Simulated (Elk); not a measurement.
KCl (Sylvite):

```xyz
2
Lattice="0.0000 3.1465 3.1465 3.1465 0.0000 3.1465 3.1465 3.1465 0.0000" Properties=species:S:1:pos:R:3 pbc="T T T"
K     0.0000    0.0000    0.0000
Cl    3.1465    3.1465    3.1465
```

Base run:

```yaml
Program: Elk 11.2.3 (patched build)
Functional: r2SCAN
Potentials_or_basis: APW+lo
rgkmax: 8
k_mesh: 7 × 7 × 7
Occupations: fermi-dirac, width 0.05 eV
Spin: no spin polarisation
```

Its results: band gap on the k mesh 4.86 eV, direct.

Question: The run is repeated on the same cell with these changes: functional from r2SCAN to LDA; maxscl from 80 to 120. What comes out?

Answer: Band gap on the k mesh 4.75 eV, direct.

Caveats: this program builds an approximate local potential for meta-GGAs, so gaps lie well below those of generalised Kohn-Sham codes, and volumes and moduli can be off by 1 to 2 % and 10 % (some runs).

Not every run made on this cell is shown here.

Wall times with 2 atoms in the input: LDA band structure, 6 s on 4 threads of Intel Xeon Platinum 8488C (Sapphire Rapids); r2SCAN band structure, 22 s on 4 threads of Arm Neoverse V2. This isn't a like-for-like benchmark. The hosts were shared with other jobs, which can slow a run.
